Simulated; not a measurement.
# Rb2Te: a trial structure relaxed, part 2 of 2

Where does Rb2Te go from the start given, structure listed in a database for this formula (Fm-3m, No. 225)?

DFT PBE, scalar-relativistic, plane waves, PAW. The steps go on from the part before.

## Step 3: The relaxation

input.yaml

```yaml
crystal:
  lattice:
    - [0.0, 4.281104429, 4.281104429]
    - [4.281104429, 0.0, 4.281104429]
    - [4.281104429, 4.281104429, 0.0]
  atoms:
    - { symbol: Rb, position: [0.25, 0.25, 0.25] }
    - { symbol: Rb, position: [0.75, 0.75, 0.75] }
    - { symbol: Te, position: [0.0, 0.0, 0.0] }
basis:
  ecutwfc: 420
kpoints:
  mp_grid: { grid: [6, 6, 6] }
hamiltonian:
  xc: pbe
scf:
  occupations: { method: gaussian, width: 0.02 }
output:
  forces: true
  stress: true
  eigenvalues: true
relax:
  adjacent_minimum: "off"
  f_tol: 0.01
  max_steps: 80
  cell: { stress_tol: 0.05 }
```

Run with:

```bash
> dft run input.yaml --threads 1 --pin off --max-ram 2560MiB --backend cpu --events-out ev --progress --plain --runs-dir out
```

Standard output:

```text
Warning: RAYON_NUM_THREADS=1 ignored (pool sized by the plan → 1); use --threads N
Engine: dft, x86_64-unknown-linux-gnu
Pseudopotentials: kind: paw
Pseudopotential: Rb, paw, valence charge 9, recommended cutoff 420 eV (normal), Rb.paw
Pseudopotential: Te, paw, valence charge 16, recommended cutoff 420 eV (normal), Te.paw
Functional definition: PBE
  parameter kappa = 0.804
  parameter beta = 0.06672455060314922
  exchange = pbe_x(kappa = kappa, mu = beta*pi^2/3)
  correlation = pbe_c(beta = beta)
Crystal: 3 atoms, lattice volume = 156.927 Å³
Basis set: ecut = 420 eV, 3119 PW (Γ), exchange–correlation on 90×90×90 points (8 copies of the dense FFT grid, shifted against one another)
Bands: 21, of which v1, the nominal top of the filled ones, is band 17 counted from 1 (16 counted from 0)
Symmetry: 48 space group operations
Space group: Fm-3m (ITA 225), of the structure as read, at distance tolerance 5.4e-5 Å
k-points: 16 of 216
Non-local potential: Rb, projectors of the file, l = 0: 3, l = 1: 2, l = 2: 2
Non-local potential: Te, projectors of the file, l = 0: 2, l = 1: 2, l = 2: 2, l = 3: 2
PAW form: soft (Blöchl's): semilocal exchange-correlation on the pseudo side does not see the compensation charge
PAW one-centre angular grid: Rb, 110 points (default); XC on 64 Gauss nodes
PAW one-centre angular grid: Te, 590 points (default); XC on 64 Gauss nodes
Initial density: superposition of atomic densities (neutral atoms: chi_scale 0, normalization atom), corrected by the library's trained network
Initial wavefunctions: pseudopotential atomic-orbital guess
Functional: x = pbe(κ = 0.804, μ = 0.2195149727645171), c = pbe(β = 0.06672455060314922)
SCF iter   1: F=—  HF=-13517.686843 eV  |F-HF|=—  |Δ(HF+E_count)|=         —  Δρ=2.38e-4  dr2=1.07e-4  ethr=1.77e-3  ⟨swp⟩=9.3  Hψ=1837  notcnv=0
preconditioner: auto → Resta (q_TF=auto, 2.114 Å⁻¹)  ε∞=2.3  [insulator: Δε(μ)=1.905 eV  Ē_g=11.628 eV  σ=0.020 eV  W_gap=1.00  n_scr=26 (ndim 8)  ℏωp=13.3 eV  f_vac=0.189  D(μ)=0.00/eV (n_scr^D=0)  ε∞_Penn≈2.3]
SCF iter   2: F=—  HF=-13517.687459 eV  |F-HF|=—  |Δ(HF+E_count)|=   6.17e-4  Δρ=1.40e-4  dr2=2.74e-5  ethr=3.15e-7  ⟨swp⟩=3.6  Hψ=1062  notcnv=0
SCF iter   3: F=—  HF=-13517.687704 eV  |F-HF|=—  |Δ(HF+E_count)|=   2.44e-4  Δρ=3.99e-5  dr2=4.92e-6  ethr=8.05e-8  ⟨swp⟩=2.0  Hψ=552  notcnv=0
SCF iter   4: F=—  HF=-13517.687730 eV  |F-HF|=—  |Δ(HF+E_count)|=   2.57e-5  Δρ=1.35e-5  dr2=1.30e-7  ethr=1.45e-8  ⟨swp⟩=2.0  Hψ=519  notcnv=0
iter 5 did not close the SCF: its close was put off for the readings that it lacked (scf_convergence_deferred on its scf_iter line)
SCF iter   5: F=-13517.687730 eV  HF=-13517.687730 eV  |F-HF|=1.52e-7  |Δ(HF+E_count)|=   7.57e-7  Δρ=5.72e-6  dr2=2.52e-8  ethr=3.83e-10  ⟨swp⟩=2.9  Hψ=603  notcnv=0
SCF iter   6: F=-13517.687730 eV  HF=-13517.687730 eV  |F-HF|=3.59e-9  |Δ(HF+E_count)|=   1.76e-7  Δρ=5.80e-7  dr2=5.59e-10  ethr=7.42e-11  ⟨swp⟩=3.9  Hψ=1563  notcnv=0
SCF 1 converged in 6 iterations: F = -13517.687730 eV  dr2 = 5.59e-10
relax step   1: F+E_penalty+E_count = -13517.68773045 eV  Δ(F+E_penalty+E_count) = +0.000e0 eV  max|allowed force component| = 2.390e-17 eV/Å  Δτ_max = 0.0000 Å  P = +0.165 GPa  Ω = 156.927 Å³  (6 SCF iters, dr2 threshold 1.00e-7 eV, accepted)
Crystal: 3 atoms, lattice volume = 157.797 Å³
Initial density: handed on by an earlier stage of this run
Initial wavefunctions: those handed on with the density
iter 1 solved again at ethr=1.30e-7 eV; its pass at ethr=3.10e-3 eV (dr2=4.42e-5 eV) is discarded
SCF iter   1: F=—  HF=-13517.688419 eV  |F-HF|=—  |Δ(HF+E_count)|=         —  Δρ=1.02e-4  dr2=3.62e-5  ethr=1.30e-7  ⟨swp⟩=3.2  Hψ=2107  notcnv=0
preconditioner: auto → Resta (q_TF=auto, 2.112 Å⁻¹)  ε∞=2.3  [insulator: Δε(μ)=1.907 eV  Ē_g=11.622 eV  σ=0.020 eV  W_gap=1.00  n_scr=26 (ndim 8)  ℏωp=13.2 eV  f_vac=0.188  D(μ)=0.00/eV (n_scr^D=0)  ε∞_Penn≈2.3]
SCF iter   2: F=—  HF=-13517.688414 eV  |F-HF|=—  |Δ(HF+E_count)|=   4.71e-6  Δρ=3.83e-5  dr2=4.39e-6  ethr=1.07e-7  ⟨swp⟩=2.0  Hψ=400  notcnv=0
SCF iter   3: F=—  HF=-13517.688417 eV  |F-HF|=—  |Δ(HF+E_count)|=   3.34e-6  Δρ=1.82e-5  dr2=1.46e-6  ethr=1.29e-8  ⟨swp⟩=2.0  Hψ=383  notcnv=0
SCF iter   4: F=—  HF=-13517.688420 eV  |F-HF|=—  |Δ(HF+E_count)|=   2.79e-6  Δρ=4.46e-6  dr2=1.04e-7  ethr=4.30e-9  ⟨swp⟩=2.9  Hψ=489  notcnv=0
SCF iter   5: F=-13517.688420 eV  HF=-13517.688420 eV  |F-HF|=4.32e-8  |Δ(HF+E_count)|=   3.19e-7  Δρ=1.75e-6  dr2=7.10e-9  ethr=2.00e-10  ⟨swp⟩=7.8  Hψ=1634  notcnv=0
SCF 2 converged in 5 iterations: F = -13517.688420 eV  dr2 = 7.10e-9
relax step   2: F+E_penalty+E_count = -13517.68842034 eV  Δ(F+E_penalty+E_count) = -6.899e-4 eV  max|allowed force component| = 6.399e-17 eV/Å  Δτ_max = 0.0000 Å  P = +0.098 GPa  Ω = 157.797 Å³  energy of the carried Pulay correction = -2.474e-5 eV  (5 SCF iters, dr2 threshold 6.80e-8 eV, accepted)
Crystal: 3 atoms, lattice volume = 159.105 Å³
iter 1 solved again at ethr=2.97e-7 eV; its pass at ethr=3.10e-3 eV (dr2=1.01e-4 eV) is discarded
SCF iter   1: F=—  HF=-13517.688727 eV  |F-HF|=—  |Δ(HF+E_count)|=         —  Δρ=1.52e-4  dr2=8.33e-5  ethr=2.97e-7  ⟨swp⟩=3.1  Hψ=2085  notcnv=0
preconditioner: auto → Resta (q_TF=auto, 2.110 Å⁻¹)  ε∞=2.3  [insulator: Δε(μ)=1.896 eV  Ē_g=11.616 eV  σ=0.020 eV  W_gap=1.00  n_scr=26 (ndim 8)  ℏωp=13.2 eV  f_vac=0.190  D(μ)=0.00/eV (n_scr^D=0)  ε∞_Penn≈2.3]
SCF iter   2: F=—  HF=-13517.688722 eV  |F-HF|=—  |Δ(HF+E_count)|=   5.45e-6  Δρ=5.67e-5  dr2=9.96e-6  ethr=2.45e-7  ⟨swp⟩=2.0  Hψ=400  notcnv=0
SCF iter   3: F=—  HF=-13517.688785 eV  |F-HF|=—  |Δ(HF+E_count)|=   6.35e-5  Δρ=2.72e-5  dr2=3.39e-6  ethr=2.93e-8  ⟨swp⟩=2.0  Hψ=381  notcnv=0
SCF iter   4: F=—  HF=-13517.688792 eV  |F-HF|=—  |Δ(HF+E_count)|=   6.86e-6  Δρ=6.97e-6  dr2=2.54e-7  ethr=9.96e-9  ⟨swp⟩=2.8  Hψ=477  notcnv=0
SCF iter   5: F=-13517.688793 eV  HF=-13517.688793 eV  |F-HF|=1.01e-7  |Δ(HF+E_count)|=   7.90e-7  Δρ=2.71e-6  dr2=1.66e-8  ethr=7.13e-11  ⟨swp⟩=5.6  Hψ=1921  notcnv=0
SCF 3 converged in 5 iterations: F = -13517.688793 eV  dr2 = 1.66e-8
relax step   3: F+E_penalty+E_count = -13517.68879323 eV  Δ(F+E_penalty+E_count) = -3.729e-4 eV  max|allowed force component| = 6.553e-17 eV/Å  Δτ_max = 0.0000 Å  P = +0.002 GPa  Ω = 159.105 Å³  energy of the carried Pulay correction = -6.166e-5 eV  (5 SCF iters, dr2 threshold 2.42e-8 eV, accepted)
Initial wavefunctions: pseudopotential atomic-orbital guess (no wavefunctions were taken with the density)
iter 1 solved again at ethr=1.42e-7 eV; its pass at ethr=3.10e-3 eV (dr2=4.82e-5 eV) is discarded
SCF iter   1: F=—  HF=-13517.686282 eV  |F-HF|=—  |Δ(HF+E_count)|=         —  Δρ=1.04e-4  dr2=9.62e-7  ethr=1.42e-7  ⟨swp⟩=4.9  Hψ=3103  notcnv=0
preconditioner: auto → Resta (q_TF=auto, 2.110 Å⁻¹)  ε∞=2.3  [insulator: Δε(μ)=1.888 eV  Ē_g=11.615 eV  σ=0.020 eV  W_gap=1.00  n_scr=26 (ndim 8)  ℏωp=13.2 eV  f_vac=0.189  D(μ)=0.00/eV (n_scr^D=0)  ε∞_Penn≈2.3]
SCF iter   2: F=—  HF=-13517.688167 eV  |F-HF|=—  |Δ(HF+E_count)|=   1.89e-3  Δρ=5.20e-5  dr2=1.57e-7  ethr=2.83e-9  ⟨swp⟩=2.0  Hψ=526  notcnv=0
SCF iter   3: F=—  HF=-13517.688694 eV  |F-HF|=—  |Δ(HF+E_count)|=   5.27e-4  Δρ=2.50e-5  dr2=7.62e-8  ethr=4.61e-10  ⟨swp⟩=2.4  Hψ=514  notcnv=0
SCF iter   4: F=—  HF=-13517.688855 eV  |F-HF|=—  |Δ(HF+E_count)|=   1.61e-4  Δρ=2.94e-6  dr2=7.34e-9  ethr=2.24e-10  ⟨swp⟩=2.1  Hψ=497  notcnv=0
SCF iter   5: F=—  HF=-13517.688857 eV  |F-HF|=—  |Δ(HF+E_count)|=   2.05e-6  Δρ=4.19e-7  dr2=9.57e-10  ethr=2.16e-11  ⟨swp⟩=2.1  Hψ=465  notcnv=0
SCF iter   6: F=—  HF=-13517.688857 eV  |F-HF|=—  |Δ(HF+E_count)|=   1.17e-8  Δρ=1.83e-7  dr2=2.30e-10  ethr=2.82e-12  ⟨swp⟩=2.6  Hψ=499  notcnv=0
SCF iter   7: F=-13517.688857 eV  HF=-13517.688857 eV  |F-HF|=9.09e-12  |Δ(HF+E_count)|=  4.00e-10  Δρ=3.57e-8  dr2=5.22e-12  ethr=1.00e-12  ⟨swp⟩=5.9  Hψ=1866  notcnv=0
SCF 4 converged in 7 iterations: F = -13517.688857 eV  dr2 = 5.22e-12
relax step   4: F+E_penalty+E_count = -13517.68885659 eV  Δ(F+E_penalty+E_count) = -6.337e-5 eV  max|allowed force component| = 8.095e-17 eV/Å  Δτ_max = 0.0000 Å  P = +0.003 GPa  Ω = 159.105 Å³  stress off target by 2.53e-3 GPa  SCF on the basis re-selected at this cell (its energy is not comparable with the rows above)  (7 SCF iters)
basis re-selected at this cell: Δ(F+E_penalty+E_count) = -6.337e-5 eV, ΔP = +0.000 GPa vs the last step (what re-selecting the basis moved, of the pressure what is left beyond the Pulay correction that the steps carried, after the strain that the cell walked since its last selection, with what the two solves' SCF thresholds leave and, on support functions, any second-order correction that the steps lacked; it is no measure of the basis error at this ecutwfc). This SCF's stress stands 2.53e-3 GPa from its target on what of the cell is left free (relax.cell.stress_tol is 5.00e-2 GPa) and its largest allowed force component is 8.10e-17 eV/Å (relax.f_tol is 1.00e-2 eV/Å): within both
SCF converged after 7 iterations
Free energy (F): -13517.688857 eV
Harris-Foulkes:  -13517.688857 eV  (|F-HF|=9.09e-12)
Internal energy: -13517.688857 eV  (E = F + TS)
E sigma→0 (E₀):  -13517.688857 eV
Fermi energy:    3.648624 eV
--- Per-component energies (eV) ---
  E_band       = -501.999868
  E_kinetic    = 565.953895
  E_local      = -3122.492656  (includes V_loc(G=0)·N_el)
  E_nonlocal   = 36.561707
  E_hartree    = 1425.980882
  E_xc         = -386.104262
  E_vxc        = -378.808900  (∫ρ·V_xc dr)
  E_paw        = -9899.043399  (= ΣΔE_a)
  E_vpaw       = -455.175608  (= ΣTr[D̂ρ^β])
  E_aug_tail   = -0.000188  (compensation charges beyond the density's cutoff)
  E_ewald      = -2138.544835
  E_smearing   = -0.000000  (= −TS)
  E_closure    = -0.000000  (closes the sum)
  Σ components = -13517.688857   (vs F -13517.688857, Δ=0.00e0)
--- Forces (eV/Å), atoms counted from 1 ---
  atom   1  Rb     0.00000000     0.00000000     0.00000000
  atom   2  Rb    -0.00000000    -0.00000000    -0.00000000
  atom   3  Te    -0.00000000     0.00000000    -0.00000000
  max |Σ_I F_I| component: 2.78e-17 eV/Å
--- Stress (GPa, compression-positive) ---
        0.002526      -0.000000      -0.000000
       -0.000000       0.002526       0.000000
       -0.000000      -0.000000       0.002526
  P = ⅓ Tr σ = 0.0025 GPa (0.025 kbar)
--- Band table (eV; the first three rows and the last of 16) ---
  k-point 0: bands = ["-31.5505", "-31.5505", "-31.5505", "-31.5472", "-31.5472", "-23.7866", "-23.7528", "-7.9691", "-7.9691", "-7.9691", "-7.8026", "-7.8026", "-7.8026", "-5.8120", "2.5200", "2.5200", "2.5200", "4.5912", "7.0940", "7.0940", "9.0345"]
  k-point 1: bands = ["-31.5505", "-31.5505", "-31.5505", "-31.5472", "-31.5472", "-23.7843", "-23.7550", "-7.9657", "-7.9594", "-7.9594", "-7.8371", "-7.8150", "-7.8150", "-5.7662", "2.3613", "2.5483", "2.5483", "5.0711", "7.1323", "7.1323", "8.4537"]
  k-point 2: bands = ["-31.5505", "-31.5504", "-31.5504", "-31.5472", "-31.5472", "-23.7779", "-23.7610", "-7.9698", "-7.9318", "-7.9318", "-7.8901", "-7.8480", "-7.8480", "-5.6807", "2.1840", "2.6057", "2.6057", "5.9297", "7.2707", "7.2707", "7.4931"]
  k-point 15: bands = ["-31.5505", "-31.5505", "-31.5504", "-31.5472", "-31.5472", "-23.7721", "-23.7664", "-8.1228", "-8.0245", "-7.9551", "-7.8367", "-7.7703", "-7.7596", "-5.6004", "2.1435", "2.5070", "2.6989", "5.8524", "6.9305", "7.6120", "8.2489"]
--- Relaxed structure (3 steps of the walk, 3 accepted, 1 SCFs on fresh bases) ---
  F+E_penalty+E_count = -13517.68885659 eV   max|allowed force component| = 8.095e-17 eV/Å   (the final SCF, on the basis selected at the relaxed cell)
  cell:  # Å, volume = 159.1052 Å³
    - [3.311991821382133e-34, 4.300821988488715, 4.300821988488715]
    - [4.300821988488715, -1.847072361924651e-34, 4.300821988488715]
    - [4.300821988488715, 4.300821988488715, 2.993531069326159e-34]
  atoms:
    - { symbol: Rb, position: [0.25, 0.25, 0.25] }
    - { symbol: Rb, position: [0.75, 0.75, 0.75] }
    - { symbol: Te, position: [-2.2344983500047214e-34, 1.9111560511924339e-34, 2.022060897644958e-34] }
```

Wall time 20 s (1 thread of Intel Xeon Platinum 8259CL at 2.50GHz (Skylake/Cascade Lake), shared host); peak memory 0.46 GiB.

Relaxation path:

```csv
step,energy from step 1 (eV/cell),largest force component (eV/Å),pressure (GPa),volume (Å³)
1,0.0000,0.0000,0.16,156.93
2,-0.0007,0.0000,0.10,157.80
3,-0.0011,0.0000,0.00,159.11
4,-0.0011,0.0000,0.00,159.11
```

Step 1 is the start. Step 4 repeats the geometry before it on a plane-wave basis chosen anew for that cell, so its energy need not be comparable with the rows above.

Lengths and angles in the start's conventional setting:

|  | before | after | change |
| --- | --- | --- | --- |
| a (Å) | 8.562 | 8.602 | +0.5 % |
| b (Å) | 8.562 | 8.602 | +0.5 % |
| c (Å) | 8.562 | 8.602 | +0.5 % |
| volume (Å³/atom) | 52.31 | 53.04 | +1.4 % |
| shortest distance (Å) | 3.708 | 3.725 | +0.5 % |
| space group (0.01 Å) | Fm-3m | Fm-3m | same |

Forces and stress were held to the start's 48 operations: a distortion of lower symmetry was not tested.

## Step 4: Variant: accuracy high, ecutwfc left out

input.yaml

```yaml
crystal:
  lattice:
    - [0.0, 4.3008219885, 4.3008219885]
    - [4.3008219885, 0.0, 4.3008219885]
    - [4.3008219885, 4.3008219885, 0.0]
  atoms:
    - { symbol: Rb, position: [0.25, 0.25, 0.25] }
    - { symbol: Rb, position: [0.75, 0.75, 0.75] }
    - { symbol: Te, position: [0.0, 0.0, 0.0] }
kpoints:
  mp_grid: { grid: [6, 6, 6] }
hamiltonian:
  xc: pbe
scf:
  occupations: { method: gaussian, width: 0.02 }
output:
  forces: true
  eigenvalues: true
  stress: true
accuracy: high
```

Run with:

```bash
> dft run input.yaml --threads 1 --pin off --max-ram 2560MiB --backend cpu --events-out ev --progress --plain --runs-dir out
```

Standard output (excerpt; [...] marks lines left out):

```text
Warning: RAYON_NUM_THREADS=1 ignored (pool sized by the plan → 1); use --threads N
[...]
Pseudopotentials: kind: paw
Pseudopotential: Rb, paw, valence charge 9, recommended cutoff 420 eV (normal), Rb.paw
Pseudopotential: Te, paw, valence charge 16, recommended cutoff 420 eV (normal), Te.paw
Functional definition: PBE
[...]
Crystal: 3 atoms, lattice volume = 159.105 Å³
Basis set: ecut = 420 eV, 3119 PW (Γ), exchange–correlation on 96×96×96 points (8 copies of the dense FFT grid, shifted against one another)
Bands: 21, of which v1, the nominal top of the filled ones, is band 17 counted from 1 (16 counted from 0)
Symmetry: 48 space group operations
Space group: Fm-3m (ITA 225), of the structure as read, at distance tolerance 5.4e-5 Å
k-points: 16 of 216
[...]
SCF iter   1: F=—  HF=-13517.687751 eV  |F-HF|=—  |Δ(HF+E_count)|=         —  Δρ=2.42e-4  dr2=1.15e-4  ethr=1.77e-3  ⟨swp⟩=9.3  Hψ=1838  notcnv=0
[...]
SCF iter   8: F=-13517.688857 eV  HF=-13517.688857 eV  |F-HF|=2.00e-11  |Δ(HF+E_count)|=   2.00e-9  Δρ=4.94e-8  dr2=7.59e-12  ethr=1.00e-12  ⟨swp⟩=4.2  Hψ=1405  notcnv=0
[...]
SCF converged after 8 iterations
Free energy (F): -13517.688857 eV
[...]
E sigma→0 (E₀):  -13517.688857 eV
Fermi energy:    3.648619 eV
[...]
--- Forces (eV/Å), atoms counted from 1 ---
  atom   1  Rb    -0.00000000    -0.00000000    -0.00000000
  atom   2  Rb     0.00000000     0.00000000     0.00000000
  atom   3  Te    -0.00000000     0.00000000    -0.00000000
[...]
--- Stress (GPa, compression-positive) ---
        0.002528       0.000000       0.000000
       -0.000000       0.002528      -0.000000
        0.000000       0.000000       0.002528
  P = ⅓ Tr σ = 0.0025 GPa (0.025 kbar)
--- Band table (eV; the first three rows and the last of 16) ---
  k-point 0: bands = ["-31.5505", "-31.5505", "-31.5505", "-31.5472", "-31.5472", "-23.7866", "-23.7528", "-7.9691", "-7.9691", "-7.9691", "-7.8026", "-7.8026", "-7.8026", "-5.8120", "2.5200", "2.5200", "2.5200", "4.5912", "7.0940", "7.0940", "9.0345"]
[...]
```

Run time: 4.4 s. Hardware: 1 thread of Intel Xeon Platinum 8259CL at 2.50GHz (Skylake/Cascade Lake), shared host; peak memory 0.48 GiB.

```csv
run,ending,energy change,pressure (GPa),gap (eV),force (eV/Å),cycles,time
step 3,converged,0,0.0,1.89,0.00,-,20 s
variant,converged,0.0 meV/atom,0.0,1.89,0.00,8,4.4 s
```

The changed input (accuracy level) leaves the energy the same to the digits printed.

## Step 5: Results

This closing draws on all 2 parts. Changes of volume or cell count from the first structure of part 1.

Formation energies count from the elements, computed with the same settings in runs not shown here.

```
                          quantity                                                                      value
               cell (conventional)  a = 8.602 Å, b = 8.602 Å, c = 8.602 Å, α = 90.00°, β = 90.00°, γ = 90.00°
                       space group                                                            Fm-3m (No. 225)
                            volume                                                              53.04 Å³/atom
                   gap on the mesh                                                                    1.89 eV
formation energy from the elements                                                             -1.010 eV/atom
```

What this shows: The space group stayed Fm-3m, and from the first guess the volume went from 52.31 to 53.04 Å³/atom. With -1.01 eV/atom it lies under the elements, which doesn't yet make it stable against other compounds of them. Spin-orbit coupling is left out, which matters for the bands of Te.

The gaps are Kohn-Sham values of a semilocal functional, not quasiparticle or optical gaps. Such gaps usually fall short of the measured ones; spin-orbit coupling, left out here, narrows gaps with Te, so the two errors partly cancel.
